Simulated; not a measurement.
**Collinear states of SrCo₂P₂**

Method: DFT PBE, scalar-relativistic, plane waves, PAW.

```
Sr Co P
1.0
    -1.89700    1.89700    5.80500
     1.89700   -1.89700    5.80500
     1.89700    1.89700   -5.80500
Sr Co P
1 2 2
Direct
  0.00000 0.00000 0.00000
  0.75000 0.25000 0.50000
  0.25000 0.75000 0.50000
  0.35250 0.35250 0.00000
  0.64750 0.64750 0.00000
```

The plane-wave cutoff is 420 eV, the Γ-centred k-mesh is 14×14×14 and the occupation rule is Gaussian smearing, 0.1 eV. The list of starting moments (μB, in atom order) is 0 3 3 0 0 and the check for lower electronic states after the SCF is off.

All runs keep this geometry, which isn't relaxed for the lowest state (largest force there 0.625 eV/Å, pressure -2.2 GPa) and needn't be a stable compound; relaxing each order can shift differences of a few meV. Signs run over the atoms with starting moments. A propagation vector, in units of the reciprocal vectors, doubles the cell, which takes an equally dense mesh. The large starts are 0 4.5 4.5 0 0 μB. The small starts are 0 0.5 0.5 0 0 μB. Site moments are spin moments in atom-centred spheres that scale with the neighbour distance. The states are those that the runs reached from these starts; a lower one can exist.

**Question.** Starts tried: no spin; ferromagnetic; large parallel starting moments; antiferromagnetic in the cell, signs +-; antiferromagnetic, doubled cell, propagation vector (0, 0, 1/2); antiferromagnetic, doubled cell, propagation vector (0, 1/2, 0); small parallel starting moments. Which state comes out lowest, and what are the moments?

**Answer.** The lowest state is ferromagnetic, reached from the start “ferromagnetic” and the start “large parallel starting moments” and the start “small parallel starting moments”, with site moments (μB) Co +0.36 (×2).

```tsv
start	ends	energy above lowest (meV/atom)	site moments (μB)	gap on mesh (eV)	P (GPa)
no spin	non-magnetic	6.21	none over 0.05	metal	-2.5
ferromagnetic	ferromagnetic	0.00	Co +0.36 (×2)	metal	-2.2
large parallel starting moments	ferromagnetic	0.00	Co +0.36 (×2)	metal	-2.2
antiferromagnetic in the cell, signs +-	non-magnetic	6.21	none over 0.05	metal	-2.5
antiferromagnetic, doubled cell, propagation vector (0, 0, 1/2)	antiferromagnetic	3.12	Co +0.31 (×2), Co -0.31 (×2)	metal	-2.3
antiferromagnetic, doubled cell, propagation vector (0, 1/2, 0)	non-magnetic	6.21	none over 0.05	metal	-2.5
small parallel starting moments	ferromagnetic	0.00	Co +0.36 (×2)	metal	-2.2
```

Timing: 7 timed runs behind this (PBE single point; inputs of 5 to 10 atoms) took 36 s to 5.5 min of wall time each (median 2.9 min), on 1 to 2 threads of Arm Neoverse V2 (where recorded). Some hosts were shared with other jobs. The program was a development build.
